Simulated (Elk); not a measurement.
BP:

```xyz
2
Lattice="0.0000 2.2690 2.2690 2.2690 0.0000 2.2690 2.2690 2.2690 0.0000" Properties=species:S:1:pos:R:3 pbc="T T T"
P     3.4035    3.4035    3.4035
B     0.0000    0.0000    0.0000
```

Base run:

| Property | Result |
| --- | --- |
| Program | Elk 11.2.3 (patched build) |
| Functional | TB-mBJ |
| Potentials or basis | APW+lo |
| rgkmax | 8 |
| k mesh | 10 × 10 × 10 |
| Occupations | fermi-dirac, width 0.05 eV |
| Spin | no spin polarisation |

Its results: band gap on the k mesh 1.93 eV, indirect (least direct gap 4.18 eV).

**Question.** The run is repeated on the same cell with these changes: functional from TB-mBJ to LDA. What comes out?

**Answer.** Band gap on the k mesh 1.19 eV, indirect (least direct gap 3.38 eV).

Caveats: this is a model potential without an energy functional, so only levels have meaning (some runs).

Not every run made on this cell is shown here.

Wall-clock times with 2 atoms in the input: LDA band structure, 18 s; TB-mBJ band structure, 47 s. They ran on 4 threads of Intel Xeon Platinum 8375C (Ice Lake). The times give a sense of scale, and aren't a controlled comparison. The hosts were shared, so the times are rough.
